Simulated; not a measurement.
**GaCuSe2: the cell at several levels of theory**

One table from this session's results is given with a row withheld; the runs are named, their logs left out.

Code: an electronic-structure code. PAW datasets, plane waves, zero pressure. (Simulation; spin polarisation is off.)

**The structure to begin with**

Space group I-42d (No. 122), tetragonal; conventional cell a = 5.619 Å, c = 11.026 Å, 21.76 Å³ an atom. Ga has 4 Se at 2.42 Å; Cu has 4 Se at 2.42 Å; Se has 2 Ga at 2.42 Å and 2 Cu at 2.42 Å.

As a file:

```cif
data_structure
_symmetry_space_group_name_H-M 'P 1'
_symmetry_Int_Tables_number 1
_cell_length_a 6.7956
_cell_length_b 6.7956
_cell_length_c 6.7956
_cell_angle_alpha 131.158
_cell_angle_beta 131.158
_cell_angle_gamma 71.562
_cell_volume 174.07
loop_
_atom_site_label
_atom_site_type_symbol
_atom_site_fract_x
_atom_site_fract_y
_atom_site_fract_z
_atom_site_occupancy
Ga1 Ga 0.50000 0.50000 0.00000 1
Ga2 Ga 0.25000 0.75000 0.50000 1
Cu1 Cu 0.00000 0.00000 0.00000 1
Cu2 Cu 0.75000 0.25000 0.50000 1
Se1 Se 0.37500 0.37562 0.50062 1
Se2 Se 0.62438 0.12500 0.99938 1
Se3 Se 0.87500 0.87438 0.49938 1
Se4 Se 0.12562 0.62500 0.00062 1
```

Set-up of the first run:

Contents of input.yaml:

```yaml
crystal:
  lattice:
    - [-2.80955, 2.80955, 5.513]
    - [2.80955, -2.80955, 5.513]
    - [2.80955, 2.80955, -5.513]
  atoms:
    - { symbol: Ga, position: [0.5, 0.5, 0.0] }
    - { symbol: Ga, position: [0.25, 0.75, 0.5] }
    - { symbol: Cu, position: [0.0, 0.0, 0.0] }
    - { symbol: Cu, position: [0.75, 0.25, 0.5] }
    - { symbol: Se, position: [0.375, 0.37562, 0.50062] }
    - { symbol: Se, position: [0.62438, 0.125, 0.99938] }
    - { symbol: Se, position: [0.875, 0.87438, 0.49938] }
    - { symbol: Se, position: [0.12562, 0.625, 0.00062] }
kpoints:
  mp_grid: { grid: [6, 6, 6] }
hamiltonian:
  xc: pbe
scf:
  occupations: { method: fermi_dirac, width: 0.02 }
relax:
  f_tol: 0.005
  cell: {}
```

Command:

```
> dft run input.yaml --threads 8 --pin off --max-ram 20275MiB --backend cpu --events-out ev --progress --plain --runs-dir out
```

Among the steps run: Relaxing with PBE; Relaxation with r2SCAN; Relaxing with PBEsol; Relaxation with LDA.

One of the session's tables, all rows but one given; the rest of the session is left out.

```
 level  a (Å)   c (Å)  volume (Å³/atom)
   PBE      ?       ?                 ?
r2SCAN  5.608  11.099            21.817
PBEsol  5.570  11.071            21.469
   LDA  5.509  10.957            20.785
```

Estimate the missing values for PBE.

**Answer.** a (Å): 5.673; c (Å): 11.260; volume (Å³/atom): 22.646. In the column «a (Å)» it is the highest.

The first relaxation changed the volume by +4.1 % from the start. LDA gives the smallest cell and PBE the largest; they differ by 9.0 % in volume, a mean of 2.9 % in length. A measured a is 5.618 Å (a printed reference work, monograph); the misses are PBE +1.0 %, r2SCAN -0.2 %, PBEsol -0.9 %, LDA -1.9 %. A measured c is 11.052 Å (powder; “Growth and anisotropy of transport properties of CuGaSe2 single crystals”, 2018, pmc:6251020); the misses are PBE +1.9 %, r2SCAN +0.4 %, PBEsol +0.2 %, LDA -0.9 %. The calculation is for a static lattice, without the thermal expansion and zero-point motion that a measured cell holds.

**Measured values.**

Ellipsometry at room temperature on a single crystal, grown from indium solvent and containing a little In in place of Ga, gives a valence-band top with a spin-orbit splitting of 0.227 eV and a crystal-field splitting $-\Delta_{cf}$ of 0.093 eV, the sign being reversed [1]. Both are parameters derived from the three lowest gap energies; with both interactions present, neither equals a separation between adjacent levels at $\Gamma$.

In the same crystal the $E_1(A)$ transition, fitted as a critical point, lies at $3.127 \pm 0.002$ eV for $\mathbf{E} \parallel c$ and $3.247 \pm 0.005$ eV for $\mathbf{E} \perp c$ [1]. The ordinary refractive index is 2.904 at 1.4 eV [1]; dispersion places this above the static electronic limit.

A Cu-poor, polycrystalline co-evaporated film on soda-lime glass, possibly with a trace of Cu$_2$Se, has a direct gap of $1.62 \pm 0.01$ eV from a Tauc plot [2]. This is a little below the usual crystal value of about 1.7 eV, and it is an absorption-edge extrapolation, not a fitted critical point. Against a static calculation without spin-orbit coupling, that coupling lowers the gap by roughly 0.05 eV, and lattice vibrations lower it further.

Sources

[1] "Optical functions and electronic structure of CuInSe2, CuGaSe2, CuInS2, and CuGaS2" (2001, arXiv:cond-mat/0112048)
[2] "Surface and Bulk Effects of K in Cu$_{1-x}$K$_x$In$_{1-y}$Ga$_y$Se$_2$ Solar Cells" (2017, arXiv:1704.01593)

The values used for the comparison:

A printed reference work, monograph reports, for a bulk crystal of GaCuSe2: lattice constant a 5.618 Å.

“Growth and anisotropy of transport properties of CuGaSe2 single crystals”, 2018, pmc:6251020 reports, for a powder of GaCuSe2: lattice constant c 11.052 ± 0.003 Å.

Wall-clock times with 8 atoms in the input: PBEsol relaxation, 21 s; LDA relaxation, 26 s; PBE relaxation, 28 s; r2SCAN relaxation, 59 s. They ran on 8 threads of Intel Xeon Platinum 8488C (Sapphire Rapids). This isn't a like-for-like benchmark. The hosts were shared, and the program was a development build.
